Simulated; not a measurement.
LaSb, 2 atoms in the cell. The structure is cubic, space group Fm-3m (No. 225). The conventional cell has a = 6.490 Å, b = 6.490 Å, c = 6.490 Å, α = 90.00°, β = 90.00°, γ = 90.00°. La (site symmetry m-3m) has 6 Sb at 3.25 Å as nearest neighbours. Sb (site symmetry m-3m) has 6 La at 3.25 Å as nearest neighbours. 

| Property | Result |
| --- | --- |
| Program | unnamed code |
| Task | single point |
| Functional | PBE |
| Potentials or basis | built-in PAW |
| Cutoff | 420 eV (not typed: the program's choice for these potentials) |
| k mesh | 7 × 7 × 7 |
| Occupations | gaussian, width 0.024 eV |
| Spin | no spin polarisation |

Potentials or basis: built-in PAW.

Run with:

```bash
$ dft run input.yaml --threads 2 --pin off --max-ram 5632MiB --backend cpu --events-out ev --progress --plain --runs-dir out
```

Hardware: 2 threads of AMD EPYC 7571, on a shared host.

Problem. Estimate the wall time of this run.

Solution. Run time: 3.3 s on 2 threads of AMD EPYC 7571 (shared host), peak memory 0.4 GiB. Counts: scf iterations 7, plane waves 1363, k points 20, bands 17.
